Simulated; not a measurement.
Space group I4/mcm (No. 140). a = 6.947 Å, b = 6.947 Å, c = 5.818 Å, α = 90.00°, β = 90.00°, γ = 90.00°
```
atom site symmetry x y z
  In    8h m.2m  0.6552  0.1552  0.0000
  Ag    4a       422  0.0000  0.0000  0.7500
```

Equation of state of this In₂Ag structure (not necessarily the ground state), with shape and atoms relaxed at each volume where symmetry leaves them free. It has no gap at any of these volumes. All numbers below come from DFT PBE, scalar-relativistic, plane waves, PAW.

Settings: cutoff 420 eV, Γ-centred mesh 8×8×8 on the computed 6-atom cell, Gaussian smearing of 0.10 eV; no spin polarisation.

```
V (Å³/atom) E − E(largest V) (meV/atom) P (GPa)
     20.587                        41.38     9.35
     21.289                         7.41     6.26
     21.991                       -14.26     3.73
     22.693                       -25.90     1.68
     23.395                       -29.36    -0.01
     24.096                       -26.16    -1.37
     24.798                       -17.70    -2.44
     25.734                         0.00    -3.55
```

Task: Fit a third-order Birch–Murnaghan equation to E(V).

Result: V0 = 23.39 Å³/atom, B0 = 50 GPa, B0' = 6.1.

Wall times with 6 atoms in the input, where recorded: PBE fixed-volume relaxation (7 runs), 50 to 82 s each; PBE cell relaxation, 2.3 min. They ran on one thread (processor not recorded). The times give a sense of scale, and aren't a controlled comparison. The program was a development build.
